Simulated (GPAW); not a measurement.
The system is ZrS.

```
CELL_PARAMETERS angstrom
0.00000 2.62500 2.62500
2.62500 0.00000 2.62500
2.62500 2.62500 0.00000
ATOMIC_POSITIONS crystal
Zr 0.00000 0.00000 0.00000
S 0.50000 0.50000 0.50000
```

| Item | Value |
| --- | --- |
| Program | GPAW 26.7.0 |
| Task | relaxation of cell and atoms |
| Functional | RPBE |
| Dispersion | D4 |
| Potentials or basis | the program's PAW data sets (release 1.2.1) made for this functional |
| Cutoff | 600 eV |
| Basis | pw |
| k mesh | 9 × 9 × 9 |
| Occupations | fermi-dirac, width 0.05 eV |
| Spin | no spin polarisation |

At the start: pressure -5.9 GPa; volume 18.09 Å³/atom.

Task: Where does the relaxation end?

Result: Over 10 steps the energy falls by 15.3 meV/atom and the volume is 17.27 Å³/atom (-4.5 %); space group Fm-3m (No. 225, to 0.05 Å).

The path:
```csv
step,energy change (eV),largest force (eV/Å),pressure (GPa),volume (Å³)
1,0.0000,0.0000,-5.88,36.18
2,-0.0117,0.0000,-4.72,35.82
3,-0.0258,0.0000,-2.50,35.18
4,-0.0303,0.0000,0.51,34.42
5,-0.0303,0.0000,0.48,34.42
6,-0.0303,0.0000,0.42,34.44
7,-0.0304,0.0000,0.34,34.46
8,-0.0305,0.0000,0.24,34.48
9,-0.0305,0.0000,0.13,34.51
10,-0.0305,0.0000,0.01,34.54
```

Final structure:
```
Zr S
1.0
     0.00000    2.58478    2.58478
     2.58478    0.00000    2.58478
     2.58478    2.58478    0.00000
Zr S
1 1
Cartesian
  0.0000 0.0000 0.0000
  2.5848 2.5848 2.5848
```

Caveat: the real-space grid changes only in steps as the cell moves; pairwise dispersion overbinds metals, which lowers pressure and volume.

Timing: the RPBE+D4 cell relaxation behind this (2 atoms in its input) took 3.8 min on one thread of Arm Neoverse V2. The host was shared with other jobs, which can slow a run.
